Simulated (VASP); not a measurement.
The system is LaC2.

```
CELL_PARAMETERS angstrom
-1.96700 1.96700 3.28600
1.96700 -1.96700 3.28600
1.96700 1.96700 -3.28600
ATOMIC_POSITIONS crystal
La 0.00000 0.00000 0.00000
C 0.40300 0.40300 0.00000
C 0.59700 0.59700 0.00000
```

| Item | Value |
| --- | --- |
| Program | VASP 6.6.1 |
| Task | relaxation of cell and atoms |
| Functional | PBEsol |
| Potentials or basis | VASP PAW PBE potentials, release 64 (La, C) |
| Cutoff | 520 eV |
| k mesh | 6 × 6 × 6 |
| Occupations | gaussian, width 0.1 eV |
| Spin | no spin polarisation |

At the start: pressure -0.9 GPa; volume 16.95 Å³/atom.

Q: Where does the relaxation end?

A: Over 17 steps the energy falls by 8.7 meV/atom and the volume is 16.49 Å³/atom (-2.7 %); space group I4/mmm (No. 139, to 0.05 Å).

The path:
| step | energy change (eV) | largest force (eV/Å) | pressure (GPa) | volume (Å³) |
| --- | --- | --- | --- | --- |
| 1 | 0.0000 | 1.3940 | -0.93 | 50.86 |
| 2 | 0.3461 | 5.0120 | -8.24 | 50.12 |
| 3 | -0.0160 | 0.1554 | -2.67 | 50.74 |
| 4 | -0.0161 | 0.0549 | -2.55 | 50.75 |
| 5 | -0.0244 | 0.0305 | 1.03 | 49.03 |
| 6 | -0.0261 | 0.0347 | -0.06 | 49.52 |
| 7 | -0.0262 | 0.0613 | 0.07 | 49.48 |
| 8 | -0.0262 | 0.0443 | 0.04 | 49.49 |
| 9 | -0.0262 | 0.0296 | -0.08 | 49.48 |
| 10 | -0.0262 | 0.0042 | -0.03 | 49.49 |
| 11 | -0.0262 | 0.0013 | -0.04 | 49.49 |
| 12 | -0.0262 | 0.0032 | -0.04 | 49.49 |
| 13 | -0.0262 | 0.0025 | -0.03 | 49.49 |
| 14 | -0.0262 | 0.0072 | -0.01 | 49.48 |
| 15 | -0.0262 | 0.0053 | 0.00 | 49.48 |
| 16 | -0.0262 | 0.0041 | -0.01 | 49.48 |
| 17 | -0.0262 | 0.0005 | -0.01 | 49.47 |

Final structure:
```cif
data_structure
_symmetry_space_group_name_H-M 'P 1'
_symmetry_Int_Tables_number 1
_cell_length_a 4.2706
_cell_length_b 4.2706
_cell_length_c 4.2706
_cell_angle_alpha 125.777
_cell_angle_beta 125.777
_cell_angle_gamma 80.256
_cell_volume 49.47
loop_
_atom_site_label
_atom_site_type_symbol
_atom_site_fract_x
_atom_site_fract_y
_atom_site_fract_z
_atom_site_occupancy
La1 La 0.00000 0.00000 0.00000 1
C1 C 0.40078 0.40078 0.00000 1
C2 C 0.59922 0.59922 0.00000 1
```

Caveat: the k mesh is coarse (spacing up to 0.38 Å⁻¹), so the values aren't converged; the PAW data sets were made with another functional, which shifts forces and pressure a little.

Run time: the PBEsol cell relaxation behind this (3 atoms in its input) took 4.8 min on one MPI rank of Intel Xeon 6975P-C (Granite Rapids). The command was `mpirun -np 1 vasp_std > vasp.out`. The host was shared with other jobs.
